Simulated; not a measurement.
# Does relaxation matter for the field gradients of Cu2O with Rb replacing Cu?

Start: a supercell of Cu2O (cuprite type, Pn-3m) built from a structure deposited in the COD (the entry's cell lengths or inner coordinates differ somewhat from later room-temperature determinations), with all atoms left at the host's positions.

```cif
data_RbCu31O16
_symmetry_space_group_name_H-M 'R-3m:H'
_symmetry_Int_Tables_number 166
_cell_length_a 12.0491
_cell_length_b 12.0491
_cell_length_c 14.7571
_cell_angle_alpha 90.000
_cell_angle_beta 90.000
_cell_angle_gamma 120.000
loop_
_atom_site_label
_atom_site_type_symbol
_atom_site_symmetry_multiplicity
_atom_site_Wyckoff_symbol
_atom_site_fract_x
_atom_site_fract_y
_atom_site_fract_z
Rb Rb 3 a 0.0000 0.0000 0.0000
Cu2 Cu 9 d 0.8333 0.6667 0.1667
Cu4 Cu 9 e 0.6667 0.8333 0.3333
Cu8 Cu 3 b 0.0000 0.0000 0.5000
Cu9 Cu 18 h 0.8333 0.9167 0.1667
Cu10 Cu 18 f 0.6667 0.5833 0.3333
Cu13 Cu 18 h 0.1667 0.0833 0.3333
Cu14 Cu 18 g 0.0000 0.7500 0.5000
O33 O 6 c 0.0000 0.0000 0.8750
O34 O 18 h 0.8333 0.6667 0.0417
O36 O 18 h 0.6667 0.8333 0.2083
O40 O 6 c 0.0000 0.0000 0.3750
```

One atom of each set is listed; the run and its k-mesh use a cell of 48 atoms with edges of 8.52, 8.52, 8.52 Å.

Computed with an electronic-structure code: DFT, PBE, plane waves and PAW, scalar-relativistic, 420 eV cutoff, Γ-centred 2×2×2 k-points, Fermi–Dirac smearing 0.01 eV.

The largest force at the start is 10 eV/Å. Relaxing the ions at fixed cell moves them by 0.628 Å at most (atom 33, O) and 0.204 Å rms.

```
site  moved (Å)              first shell before               first shell after  V_zz before (10²¹ V/m²)  η before
  Rb      0.000       2 O at 1.84 Å, angle 180°       2 O at 2.47 Å, angle 180°                   -13.13      0.00
 Cu2      0.000       2 O at 1.84 Å, angle 180°       2 O at 1.85 Å, angle 180°                    -5.74      0.05
 Cu8      0.000       2 O at 1.84 Å, angle 180°       2 O at 1.81 Å, angle 180°                    -5.57      0.00
 Cu9      0.375       2 O at 1.84 Å, angle 180°  2 O at 1.79–1.81 Å, angle 176°                    -6.24      0.03
Cu10      0.218       2 O at 1.84 Å, angle 180°       2 O at 1.85 Å, angle 165°                    -5.31      0.27
Cu13      0.086       2 O at 1.84 Å, angle 180°       2 O at 1.86 Å, angle 176°                    -5.71      0.14
 O33      0.628  3 Cu at 1.84 Å, 1 Rb at 1.84 Å                  3 Cu at 1.79 Å                    -0.13      0.00
 O34      0.026                  4 Cu at 1.84 Å             4 Cu at 1.85–1.86 Å                     0.37      0.86
 O36      0.071                  4 Cu at 1.84 Å             4 Cu at 1.81–1.83 Å                    -0.40      0.22
 O40      0.031                  4 Cu at 1.84 Å             4 Cu at 1.81–1.86 Å                    -0.33      0.00
```

**Question.** What are V_zz and η after the relaxation?

**Answer.** 

```
site  V_zz after  η after  change of V_zz
  Rb      -19.58     0.00           -6.45
 Cu2       -5.41     0.27           +0.33
 Cu8       -6.32     0.00           -0.75
 Cu9       -6.73     0.16           -0.49
Cu10       -5.47     0.10           -0.16
Cu13       -5.41     0.35           +0.30
 O33       -8.36     0.00           -8.23
 O34       -2.31     0.40           -2.68
 O36       -1.44     0.51               –
 O40       -1.25     0.00           -0.92
```

The largest change of V_zz along a kept axis is on O33, from -0.13 to -8.36. Small gradients that grow severalfold: O36 (-0.40 to -1.44), O34 (0.37 to -2.31), O40 (-0.33 to -1.25). In per cent, |V_zz| changes by +49 on Rb, -6 to +13 on Cu (all sites that start above 2). Where |V_zz| stays above 0.1 and the axes keep their order, η moves most on Cu2, from 0.05 to 0.27. On Cu10, O34 V_xx and V_yy change places (or their axes turn by over 50°), so the two values of η hide a larger change. V_zz changes sign on O34 (same axis). On O36 the largest principal value lies along another axis in the second run, so the two V_zz can't be compared directly. The table leaves out 2 of the 12 sites, with |V_zz| up to 6.17; their tensors move by 0.70 at most along any direction. The statements above cover all sites. The electronic state changes along with the positions (a gap opens), so the changes aren't those of geometry alone. The host's own positions weren't relaxed first, so part of the change far from the defect can be the host's relaxation.

The defect repeats with the cell of 48 atoms, so it feels its images: sites between two images don't show the values beside a lone defect, and zeros or small values of η there can come from the images' arrangement. Cu carries a gradient in the pure host already, so the values there aren't the defect's effect alone. Semilocal functionals underestimate gradients at Cu(I) with two or three neighbours, in Cu₂O by a fifth to nearly a half. Without spin–orbit coupling (the program notes it for Rb) the gradients can shift by some per cent, and by up to a factor of two, as the program warns.
Before: The run isn't spin-polarised, and a state with spin may lie lower. The defect cell has no gap above 0.1 eV on its mesh, so the values can hang on the smearing and the k-mesh. The cell keeps the host's lattice, where the PBE pressure is 9 GPa. The neighbours have not yet relaxed around the defect (largest force 10 eV/Å), so the values at and beside it are those of a strained start, not of the defect in a real crystal.
After: The relaxation keeps the site symmetry -3m of the start, so the impurity can't leave its site, and an angle of 180° at it is imposed, not found; a start off the site could end lower. The cell keeps the host's lattice, where the PBE pressure is 7 GPa.

Of two timed runs behind this (inputs of 48 atoms), the shorter took 66 s of wall time and the longer 4.3 min, on 4 threads of Arm Neoverse V1. Launch command: `dft run input.yaml --threads 4 --pin off --max-ram 8192MiB --backend cpu --events-out ev --progress --plain --runs-dir out`. The machines were shared, so the times are rough. The program was a development build.
